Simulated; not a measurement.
# WP2

**The experiment.** The Crystallography Open Database holds a cell as deposited of orthorhombic WP2 (space group Cmc2_1), temperature not stated (1983): axes, shortest first, 3.165, 4.973, 11.160 Å, 14.64 Å³/atom.

Level of theory: DFT, PBE, scalar-relativistic, no spin polarisation; plane waves to 420 eV with PAW datasets, 10×10×6 k-mesh, Gaussian smearing of 0.05 eV; PAW files: the program's generated set soft_2.

Space group Cmc2_1 (No. 36). a = 3.187 Å, b = 11.220 Å, c = 5.001 Å, α = 90.00°, β = 90.00°, γ = 90.00°
```
atom  site  symmetry       x       y       z
   P    4a       m..  0.5000  0.9304  0.3828
   P    4a       m..  0.5000  0.7981  0.7001
   W    4a       m..  0.5000  0.5934  0.5001
```

The chain of runs began from a cell as deposited in COD, expanded in volume.

The cell above was scaled in volume, and shape and atoms were relaxed at each volume within its symmetry. Energies are counted from the cell above.

Cell and atoms are those of this level's equilibrium.

```json
{"V (Å³/atom)": "14.08", "ΔE (meV/atom)": "28.8", "P (GPa)": "11.9"}
{"V (Å³/atom)": "14.30", "ΔE (meV/atom)": "14.8", "P (GPa)": "8.3"}
{"V (Å³/atom)": "14.60", "ΔE (meV/atom)": "3.5", "P (GPa)": "3.9"}
{"V (Å³/atom)": "14.90", "ΔE (meV/atom)": "0.0", "P (GPa)": "0.0"}
{"V (Å³/atom)": "15.20", "ΔE (meV/atom)": "3.3", "P (GPa)": "-3.5"}
{"V (Å³/atom)": "15.50", "ΔE (meV/atom)": "12.9", "P (GPa)": "-6.7"}
{"V (Å³/atom)": "15.94", "ΔE (meV/atom)": "37.5", "P (GPa)": "-10.9"}
{"V (Å³/atom)": "16.39", "ΔE (meV/atom)": "72.9", "P (GPa)": "-14.4"}
```

Problem. What do the points give for the equilibrium volume, the bulk modulus and its pressure derivative (third-order Birch–Murnaghan)?

Solution. V0 = 14.90 Å³/atom, B0 = 186 GPa, B0′ = 4.3.

B0·V0 = 185.6 GPa × 14.90 Å³ = 17.26 eV/atom sets the scale: near the minimum ΔE ≈ ½ B0 V0 x², with x = V/V0 − 1, and a pressure of 1.9 GPa squeezes the volume by about 1 %. At the ends of the curve: x = −5.5 % predicts 26.1 meV/atom and the run gives 28.8; x = +10.0 % predicts 86.4 meV/atom and the run gives 72.9. The lopsidedness is anharmonic: atoms resist being pushed together more than being pulled apart.

**Comparison.** The computed cell (3.187, 5.001, 11.220 Å, 14.90 Å³/atom) differs from the database's by +1.8 % in volume, about +0.6 % in length. PBE usually overestimates volumes by a few per cent. Spin–orbit coupling, left out, also moves the volume of such heavy elements' compounds.

Scalar-relativistic only: spin–orbit splittings of the heavy atoms' levels are missing. The run is a metal.

Wall-clock times with 6 atoms in the input, where recorded: PBE fixed-volume relaxation (7 runs), 42 to 68 s each; PBE single point, 72 s. They ran on 4 threads of Arm Neoverse V1. Launch command: `dft run input.yaml --threads 4 --pin off --max-ram 7168MiB --backend cpu --events-out ev --progress --plain --runs-dir out`. The times give a sense of scale, and aren't a controlled comparison. The hosts were shared, and the program was a development build.
